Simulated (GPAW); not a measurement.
# GaN (Fm-3m) in GPAW: reference runs

Aim: a first look at GaN with PBE, on the cell as given and on a disturbed one.

Program: GPAW 26.7.0. These are calculated values, not measurements. Logs are shortened: lines on timing, memory, paths and dates and some standing lists are left out, and cuts for length are marked. The log counts tension as positive stress, the text compression.

### 1 The crystal as given

It takes space group Fm-3m (No. 225, cubic). Conventional cell: a = 4.270 Å, b = 4.270 Å, c = 4.270 Å, α = 90.00°, β = 90.00°, γ = 90.00°. Around Ga (site symmetry m-3m) lie 6 N at 2.14 Å. N (site symmetry m-3m) is surrounded by 6 Ga at 2.14 Å.

Measurements of this composition are mostly on another form, of space group No. 186.

### 2 Single point, PBE

run.py

```python
from ase import Atoms
from ase.dft.bandgap import bandgap
from ase.io import write
from ase.units import GPa
from gpaw import GPAW, PW

atoms = Atoms(['Ga', 'N'],
              cell=[[0.0, 2.135235, 2.135235],
                    [2.135235, 0.0, 2.135235],
                    [2.135235, 2.135235, 0.0]],
              scaled_positions=[[0.0, 0.0, 0.0],
                                [0.5, 0.5, 0.5]],
              pbc=True)

calc = GPAW(mode=PW(800),
            xc='PBE',
            kpts={'size': (11, 11, 11), 'gamma': True},
            occupations={'name': 'fermi-dirac', 'width': 0.05},
            nbands=11,
            convergence={'density': 1e-05, 'energy': 1e-05},
            maxiter=150,
            txt='gpaw.txt')
atoms.calc = calc
energy = atoms.get_potential_energy()
forces = atoms.get_forces()
stress = atoms.get_stress()
calc.write('gs.gpw')
write('result.traj', atoms)
print(f'Energy: {energy:.6f} eV')
print('Forces (eV/A):')
print(forces.round(4))
print('Stress (GPa):', (stress / GPa).round(3))
print('Fermi level:', round(calc.get_fermi_level(), 4), 'eV')
print(f'Gap: {bandgap(calc)[0]:.4f} eV, direct: {bandgap(calc, direct=True)[0]:.4f} eV')
```

Potentials or basis: GPAW PAW data sets (gpaw-data 1.2.1), pw.

On the command line:

```bash
OMP_NUM_THREADS=1 python run.py
```

gpaw.txt:

```text
__  _  _
 | _ |_)|_||  |
 |__||  | ||/\| - 26.7.0

Input parameters:
  mode=PW(ecut=800.0),
  convergence={'density': 1e-05, 'energy': 1e-05},
  kpts=MonkhorstPack(size=(11, 11, 11), gamma=True),
  maxiter=150,
  nbands=11,
  occupations=Occupations(name='fermi-dirac', width=0.05),
  xc=XC(name='PBE')

Diagonalizing LCAO Hamiltonian
Converting LCAO to pw mode

              N

       Ga

Atoms  # Å, Bohr magnetons
|   | symbol |        x |        y |        z |    initial magnetic moments |
|---|--------|----------|----------|----------|-----------------------------|
| 0 |     Ga | 0.000000 | 0.000000 | 0.000000 | ( 0.0000,  0.0000,  0.0000) |
| 1 |      N | 2.135235 | 2.135235 | 2.135235 | ( 0.0000,  0.0000,  0.0000) |

Unit cell  # Å
| periodic |        x |        y |        z |  lengths |    angles |
|----------|----------|----------|----------|----------|-----------|
|      yes | 0.000000 | 2.135235 | 2.135235 | 3.019678 | 60.000000 |
|      yes | 2.135235 | 0.000000 | 2.135235 | 3.019678 | 60.000000 |
|      yes | 2.135235 | 2.135235 | 0.000000 | 3.019678 | 60.000000 |

Number of symmetries: 48
Symmetry operations  # r_c * U_cc + t_c -> r_c
|    | kind |            matrix            |
|----|------|------------------------------|
|  0 |  σ   |  1, 0, 0,  1, 0,-1,  1,-1, 0 |
|  1 |  C2  |  1, 0, 0,  1,-1, 0,  1, 0,-1 |
|  2 |  E   |  1, 0, 0,  0, 1, 0,  0, 0, 1 |
|  3 |  σ   |  1, 0, 0,  0, 0, 1,  0, 1, 0 |
|  4 |  C4  |  1, 0,-1,  1, 0, 0,  1,-1, 0 |
|  5 |  S6  |  1, 0,-1,  1,-1, 0,  1, 0, 0 |
|  6 |  σ   |  1, 0,-1,  0, 1,-1,  0, 0,-1 |
|  7 |  C3  |  1, 0,-1,  0, 0,-1,  0, 1,-1 |
|  8 |  S6  |  1,-1, 0,  1, 0, 0,  1, 0,-1 |
|  9 |  C4  |  1,-1, 0,  1, 0,-1,  1, 0, 0 |
| 10 |  C3  |  1,-1, 0,  0,-1, 1,  0,-1, 0 |
| 11 |  σ   |  1,-1, 0,  0,-1, 0,  0,-1, 1 |
| 12 |  σ   |  0, 1, 0,  1, 0, 0,  0, 0, 1 |
| 13 |  C4  |  0, 1, 0,  0, 1,-1, -1, 1, 0 |
| 14 |  C3  |  0, 1, 0,  0, 0, 1,  1, 0, 0 |
| 15 |  S6  |  0, 1, 0, -1, 1, 0,  0, 1,-1 |
| 16 |  C2  |  0, 1,-1,  1, 0,-1,  0, 0,-1 |
| 17 |  σ   |  0, 1,-1,  0, 1, 0, -1, 1, 0 |
| 18 |  S4  |  0, 1,-1,  0, 0,-1,  1, 0,-1 |
| 19 |  C4  |  0, 1,-1, -1, 1, 0,  0, 1, 0 |
| 20 |  C3  |  0, 0, 1,  1, 0, 0,  0, 1, 0 |
| 21 |  σ   |  0, 0, 1,  0, 1, 0,  1, 0, 0 |
| 22 |  S6  |  0, 0, 1,  0,-1, 1, -1, 0, 1 |
| 23 |  C4  |  0, 0, 1, -1, 0, 1,  0,-1, 1 |
| 24 |  S4  |  0, 0,-1,  1, 0,-1,  0, 1,-1 |
| 25 |  C3  |  0, 0,-1,  0, 1,-1,  1, 0,-1 |
| 26 |  C2  |  0, 0,-1,  0,-1, 0, -1, 0, 0 |
| 27 |  S6  |  0, 0,-1, -1, 0, 0,  0,-1, 0 |
| 28 |  S4  |  0,-1, 1,  1,-1, 0,  0,-1, 0 |
| 29 |  C4  |  0,-1, 1,  0, 0, 1, -1, 0, 1 |
| 30 |  C2  |  0,-1, 1,  0,-1, 0,  1,-1, 0 |
| 31 |  σ   |  0,-1, 1, -1, 0, 1,  0, 0, 1 |
| 32 |  C3  |  0,-1, 0,  1,-1, 0,  0,-1, 1 |
| 33 |  S6  |  0,-1, 0,  0, 0,-1, -1, 0, 0 |
| 34 |  S4  |  0,-1, 0,  0,-1, 1,  1,-1, 0 |
| 35 |  C2  |  0,-1, 0, -1, 0, 0,  0, 0,-1 |
| 36 |  C2  | -1, 1, 0,  0, 1, 0,  0, 1,-1 |
| 37 |  S6  | -1, 1, 0,  0, 1,-1,  0, 1, 0 |
| 38 |  S4  | -1, 1, 0, -1, 0, 1, -1, 0, 0 |
| 39 |  C3  | -1, 1, 0, -1, 0, 0, -1, 0, 1 |
| 40 |  S6  | -1, 0, 1,  0, 0, 1,  0,-1, 1 |
| 41 |  C2  | -1, 0, 1,  0,-1, 1,  0, 0, 1 |
| 42 |  C3  | -1, 0, 1, -1, 1, 0, -1, 0, 0 |
| 43 |  S4  | -1, 0, 1, -1, 0, 0, -1, 1, 0 |
| 44 |  C2  | -1, 0, 0,  0, 0,-1,  0,-1, 0 |
| 45 |  i   | -1, 0, 0,  0,-1, 0,  0, 0,-1 |
| 46 |  σ   | -1, 0, 0, -1, 1, 0, -1, 0, 1 |
| 47 |  C2  | -1, 0, 0, -1, 0, 1, -1, 1, 0 |

BZ-sampling:
  Number of BZ points: 1331
  Number of IBZ points: 56

  Monkhorst-Pack size: [11, 11, 11]
  Monkhorst-Pack shift: [0, 0, 0]

K-points  # in reciprocal-cell coordinates
|     |                                coordinates |     weight |
|-----|--------------------------------------------|------------|
|   0 | (  0.00000000,   0.00000000,   0.00000000) | 0.00075131 |
|   1 | (  0.09090909,   0.09090909,   0.00000000) | 0.00450789 |
|   2 | (  0.09090909,   0.09090909,   0.09090909) | 0.00601052 |
|   3 | (  0.18181818,   0.09090909,   0.09090909) | 0.00901578 |
|   4 | (  0.18181818,   0.18181818,   0.00000000) | 0.00450789 |
|   5 | (  0.18181818,   0.18181818,   0.09090909) | 0.01803156 |
|   6 | (  0.18181818,   0.18181818,   0.18181818) | 0.00601052 |
|   7 | (  0.27272727,   0.18181818,   0.09090909) | 0.01803156 |
|   8 | (  0.27272727,   0.18181818,   0.18181818) | 0.01803156 |
|   9 | (  0.27272727,   0.27272727,   0.00000000) | 0.00450789 |
| ... |                                            |            |
|  55 | (  0.45454545,   0.45454545,   0.45454545) | 0.00601052 |

Plane wave coefficients: 1011
Cutoff: 800.0 eV

Spin-components: 1 (collinear spins)
Bands:           11
Projectors:      10
Spin-degeneracy: 2
Datatype:        complex128

Parallelization:
  kpt:    1
  domain: 1
  band:   1

Density:
  Valence electrons: 8.0
  Components: 1
  Grid points: [20 20 20]
  Charge: 0.0  # |e|

Potential:
  Grid points: [20 20 20]

species:
  Ga:
    name:    Gallium
    Z:       31.0
    valence: 3
    core:    28
    charge:  0.0  # [|e|]
    compensation charges:
      type: gauss
      rc: 0.37  # [Å]
      lmax: 2
    cutoffs:
      filter: 2.06  # [Å]
      core: 4.17  # [Å]
    projectors
    | kind |    occ | energy [eV] | rcut [Å] |
    |------|--------|-------------|----------|
    |   4s |  2.000 |      -8.945 |    1.164 |
    |   4p |  1.000 |      -2.580 |    1.164 |
    |    s |        |      18.266 |    1.164 |
    |    p |        |      24.631 |    1.164 |
    |    d |        |       0.000 |    1.164 |

    Using partial waves for Ga as LCAO basis

  N:
    name:    Nitrogen
    Z:       7.0
    valence: 5
    core:    2
    charge:  0.0  # [|e|]
    compensation charges:
      type: gauss
      rc: 0.18  # [Å]
      lmax: 2
    cutoffs:
      filter: 1.11  # [Å]
      core: 0.96  # [Å]
    projectors
    | kind |    occ | energy [eV] | rcut [Å] |
    |------|--------|-------------|----------|
    |   2s |  2.000 |     -18.583 |    0.603 |
    |   2p |  3.000 |      -7.089 |    0.529 |
    |    s |        |       8.629 |    0.603 |
    |    p |        |      20.123 |    0.529 |
    |    d |        |       0.000 |    0.577 |

    Using partial waves for N as LCAO basis

Reference energy: -54366.393033  # eV

eigensolver:
  PPCG
  Converge bands: occupied
  niter=2

density mixing:
  MSR1-Mixer
  Pratt-step length: 0.05
  Maximum mixing coefficient: 0.75
  Old densities: 10
  SVD Regularization: 0.005
  Good broyden scale: 1.0
  Trust region scale: 1.0
  Backstep threshold: 4.0
  History deletion threshold: 6.0
  Fourier metric: weight=20.0, sigma=0.015

occupation numbers:
  Fermi-Dirac:
    width: 0.0500  # eV

poisson solver:
  ecut: 6400.0  # eV

xc functional:
  name: PBE with 2 nearest neighbor stencil

convergence criteria:
- Maximum integral of absolute [dens]ity change: 1e-05 electrons / valence electron
- Maximum [total energy] change in last 3 cyles: 1e-05 eV / valence electron
- Maximum integral of absolute [eigenst]ate change: 4e-08 eV^2 / valence electron
maximum number of iterations: 150

SCF iterations
|iter     | |      energy | eigst |  dens |
|---------|-|-------------|-------|-------|
|iter:   1| |  -12.991893 | -0.17 |       |
|iter:   2| |  -12.559817 | -2.07 | -0.59 |
|iter:   3| |  -11.356641 | -0.87 | -0.65 |
|iter:   4| |  -11.353510 | -3.23 | -1.32 |
|iter:   5| |  -11.353492 | -3.78 | -1.60 |
|iter:   6| |  -11.353513c| -5.83 | -2.87 |
|iter:   7| |  -11.353520c| -6.27 | -3.23 |
|iter:   8| |  -11.353520c| -8.42c| -4.46 |
|iter:   9| |  -11.353520c| -8.20c| -4.97 |
|iter:  10| |  -11.353520c| -9.29c| -5.91c|

Converged in 10 steps
Energy contributions relative to reference atoms: (reference = -54366.393033)

Energy contributions:
  Kinetic:          20.859070
  Coulomb:         -16.844425
  Zero:              0.143816
  External:          0.000000
  Xc:              -15.511957
  Entropy:          -0.000047
  Spinorbit:         0.000000
  ----------------------------
  Free energy:     -11.353543
  Extrapolated:    -11.353520

dipole moment: (-10.746027, -10.746027, -10.746027)  # |e|*Ang

Fermi level: 9.191
Eigenvalues  # (at kpt = [0.000, 0.000, 0.000])
| band index |      eig [eV] | occ [0-2] |
|------------|---------------|-----------|
|          0 |        -8.106 |     2.000 |
|          1 |         8.456 |     2.000 |
|          2 |         8.456 |     2.000 |
|          3 |         8.456 |     2.000 |
|          4 |        10.793 |     0.000 |
|          5 |        22.722 |     0.000 |
|          6 |        22.722 |     0.000 |
|          7 |        22.722 |     0.000 |
|          8 |        24.281 |     0.000 |
|          9 |        24.281 |     0.000 |
|         10 |        24.281 |     0.000 |

Gap: 0.563 eV
Transition (v -> c):
  (s=0, k=13, n=3, [0.36, 0.18, 0.18]) -> (s=0, k=50, n=4, [0.45, 0.45, 0.00])
Direct/indirect transitions are different
Direct gap: 2.337 eV
Transition at: (s=0, k=0, n=3, [0.00, 0.00, 0.00])

Forces  # eV/Ang
|        x |       y |        z |
|----------|---------|----------|
| -0.00000 | 0.00000 |  0.00000 |  # Ga   0
|  0.00000 | 0.00000 | -0.00000 |  # N    1

Stress tensor  # eV/Ang^3
|         x |         y |         z |
|-----------|-----------|-----------|
| -0.011199 |  0.000000 |  0.000000 |
|  0.000000 | -0.011199 |  0.000000 |
|  0.000000 |  0.000000 | -0.011199 |

# Writing to gs.gpw (mode='')
```

Wall time 11 s (1 thread of Arm Neoverse V1, shared host); peak memory 0.15 GiB.

What came out:

* Free energy: -11.3535 eV
* Pressure: 1.8 GPa
* Band gap on the k mesh: 0.56 eV, indirect (least direct gap 2.34 eV)

Levels at points of the mesh, in eV from the valence-band top:
| k point | band 1 | band 2 | band 3 | band 4 | band 5 | band 6 | band 7 |
| --- | --- | --- | --- | --- | --- | --- | --- |
| (0.00, 0.00, 0.00) | -16.98 | -0.42 | -0.42 | -0.42 | 1.92 | 13.85 | 13.85 |

Caveat: an odd mesh through Γ misses points on the zone boundary, where band edges often lie. A hybrid or GW would open this gap; PBE tends to underestimate it.

### 3 Single point, PBE (atoms moved at random, drawn with an rms of 0.05 Å)

Changes to run.py since step 2:

```diff
@@ -10,4 +10,4 @@
                     [2.135235, 2.135235, 0.0]],
-              scaled_positions=[[0.0, 0.0, 0.0],
-                                [0.5, 0.5, 0.5]],
+              scaled_positions=[[-0.009117, 0.012703, 0.000456],
+                                [0.503965, 0.476921, 0.506192]],
               pbc=True)
```

Potentials or basis: GPAW PAW data sets (gpaw-data 1.2.1), pw.

On the command line:

```bash
OMP_NUM_THREADS=1 python run.py
```

It took 1.9 min on 1 thread of Arm Neoverse V1, shared host; peak memory 0.4 GiB.

It converged, with:

- Free energy: -11.3386 eV
- Pressure: 2.9 GPa
- Largest force: 0.334 eV/Å
- Band gap on the k mesh: 0.58 eV, indirect (least direct gap 2.31 eV)

Forces on the atoms (eV/Å):
```
Ga  -0.244  0.144 -0.177
N    0.244 -0.144  0.177
```

Stress tensor (GPa, compression positive):
```
 3.66  0.04 -0.06
 0.04  2.33  0.03
-0.06  0.03  2.72
```

Levels at points of the mesh, in eV from the valence-band top:
```csv
k point,band 2,band 3,band 4,band 5,band 6,band 7
"(0.00, 0.00, 0.00)",-0.42,-0.41,-0.38,1.92,13.71,13.80
```

Caveat: an odd mesh through Γ misses points on the zone boundary, where band edges often lie.
